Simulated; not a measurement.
## Ti2O (P-3m1), symmetry broken, then relaxed

The calculation used an electronic-structure code, DFT PBE, scalar-relativistic, plane waves, PAW. Cutoff 420 eV, Γ-centred 12×12×8 k-points, Gaussian smearing of 0.15 eV. No spin polarisation. Energies are free energies at this smearing, counted from the undisturbed cell; pressure is positive in compression.

Reference structure (relaxed at this level; it needn't be the usual structure):

```
Ti O
1.0
     2.97897    0.00000    0.00000
    -1.48949    2.57986    0.00000
     0.00000    0.00000    4.80530
Ti O
2 1
Direct
  0.66667 0.33333 0.26617
  0.33333 0.66667 0.73383
  0.00000 0.00000 0.00000
```

The atoms are displaced (Å, in the unstrained cell):

```tsv
atom	ux	uy	uz
Ti1	0.046	0.011	0.004
Ti2	-0.058	-0.044	0.018
O3	0.012	0.033	-0.021
```

Cell and atoms are then relaxed.

Q: Does the relaxation return to the undisturbed structure?

A: Yes (up to a choice of domain or origin): same space group and volume, and an energy 0.0 meV/atom from it. The disturbance itself cost 11.3 meV/atom. The final space group reads P-3m1 (tolerance 0.05 Å) and the volume changes by 0.00 %.

Final structure:

```xyz
3
Lattice="2.9789 0.0000 0.0000 -1.4894 2.5797 0.0000 0.0000 0.0000 4.8058" Properties=species:S:1:pos:R:3 pbc="T T T"
Ti    1.4894    0.8600    1.2797
Ti    0.0000    1.7198    3.5261
O     1.4894    2.5797    4.8058
```

The relaxation, step by step (energy from the first step; small jumps at an unchanged geometry come where the plane waves are selected anew for the new cell):

```
step  ΔE (meV/atom) largest force component (eV/Å) pressure (GPa)
   1            0.0                           0.442            0.65
   2           -5.2                           0.302            0.90
   3          -10.9                           0.066           -0.26
   4          -11.3                           0.015            0.11
   5          -11.3                           0.002            0.00
   6          -11.3                           0.002            0.00
```

Frames along the relaxation (Å, eV/Å):

```xyz
3
Lattice="2.979 0.000 0.000 -1.489 2.580 0.000 0.000 0.000 4.805" Properties=species:S:1:pos:R:3:forces:R:3 pbc="T T T" step=1
Ti    1.535    0.871    1.283   -0.180    0.072   -0.070
Ti   -0.058    1.676    3.544    0.281    0.370   -0.319
O     0.012    0.033   -0.021   -0.101   -0.442    0.390
3
Lattice="2.996 0.026 0.010 -1.475 2.559 0.001 0.016 0.011 4.778" Properties=species:S:1:pos:R:3:forces:R:3 pbc="T T T" step=2
Ti    1.526    0.874    1.287   -0.015    0.103   -0.152
Ti    0.002    1.700    3.515    0.103    0.199   -0.107
O     0.009    0.023   -0.013   -0.088   -0.302    0.260
3
Lattice="2.984 0.007 -0.002 -1.486 2.577 0.000 -0.003 -0.001 4.805" Properties=species:S:1:pos:R:3:forces:R:3 pbc="T T T" step=3
Ti    1.499    0.865    1.278   -0.004    0.015   -0.007
Ti   -0.008    1.712    3.525    0.047    0.050    0.015
O     0.004    0.005    0.001   -0.043   -0.066   -0.008
3
Lattice="2.979 0.000 0.000 -1.489 2.579 0.000 0.000 0.000 4.804" Properties=species:S:1:pos:R:3:forces:R:3 pbc="T T T" step=4
Ti    1.490    0.860    1.278   -0.002   -0.002    0.012
Ti   -0.001    1.719    3.525    0.001    0.000   -0.015
O     0.000    0.000    0.000    0.001    0.002    0.004
3
Lattice="2.979 0.000 0.000 -1.489 2.580 0.000 0.000 0.000 4.806" Properties=species:S:1:pos:R:3:forces:R:3 pbc="T T T" step=5
Ti    1.489    0.860    1.280    0.000    0.000    0.002
Ti    0.000    1.720    3.526    0.000    0.000   -0.002
O     0.000    0.000    0.000    0.000    0.000    0.000
3
Lattice="2.979 0.000 0.000 -1.489 2.580 0.000 0.000 0.000 4.806" Properties=species:S:1:pos:R:3:forces:R:3 pbc="T T T" step=6
Ti    1.489    0.860    1.280    0.000    0.000    0.001
Ti    0.000    1.720    3.526    0.000    0.000   -0.002
O     0.000    0.000    0.000    0.000    0.000    0.000
```

Cost: 3 runs of about 4.1 core-minutes in all, on Intel Xeon Platinum 8259CL (Skylake/Cascade Lake) (shared hosts).